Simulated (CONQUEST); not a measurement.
**TlCl under changes of volume**

One of the cells (33.372 Å³/atom); the others are scaled copies at fixed shape and fractional positions:

```xyz
4
Lattice="4.5531 0.0000 0.0000 0.0000 4.5531 0.0000 0.0000 0.0000 6.4391" Properties=species:S:1:pos:R:3 pbc="T T T"
Tl    0.0000    0.0000    0.0000
Tl    2.2766    2.2766    3.2196
Cl    0.0000    0.0000    3.2196
Cl    2.2766    2.2766    0.0000
```

The cell comes from a database or a generator and needn't be the stable form of this composition.

* Program: CONQUEST 1.3
* Functional: PBE
* Potentials or basis: PseudoDojo NC PBE, DZP, grid of 48 × 48 × 64 points
* k mesh: 6 × 6 × 4
* Occupations: fermi-dirac, width 0.05 eV
* Spin: no spin polarisation

| volume (Å³/atom) | energy over the lowest point (meV/atom) | pressure (GPa) | gap on the mesh (eV) |
| --- | --- | --- | --- |
| 31.370 | ? | ? | ? |
| 32.037 | 13.47 | 1.9 | 2.36 |
| 32.705 | 7.00 | 1.2 | 2.44 |
| 33.372 | 2.89 | 0.8 | 2.51 |
| 34.040 | 0.63 | 0.4 | 2.56 |
| 34.707 | 0.00 | 0.0 | 2.62 |
| 35.375 | 1.02 | -0.4 | 2.68 |

Q: What does the run at 31.370 Å³/atom give?

A: Energy over the lowest point 22.45 meV/atom; pressure 2.5 GPa; gap on the mesh 2.28 eV.

Worked out: A Birch-Murnaghan fit of order 3 (a polynomial in V^(-2/3)) to the other rows has its minimum at 34.60 Å³/atom with B0 = V·E''(V) = 19.0 GPa and B' = 5.7. It gives 22.36 meV/atom at 31.370 Å³/atom, against the run's 22.45, and -dE/dV = 2.5 GPa, against 2.5. A parabola through the other rows of the gap, of slope 3.85 eV per unit of ln V there, extrapolates to 2.28 eV, against the run's 2.28.

Energies are extrapolated to zero smearing.

Caveats: spin-orbit coupling is left out, which as a rule narrows the gap of such compounds by several tenths of an eV; the basis of atomic orbitals isn't converged, which shifts pressures, moduli and gaps.

A mesh can miss the band edges.

Timing: 7 timed runs behind this (PBE equation of state) took 28 to 33 s of wall time each (median 31 s), on one thread of AMD EPYC 9R45 (Zen 5). Launch command: `Conquest`. The hosts were shared, so the times are rough.
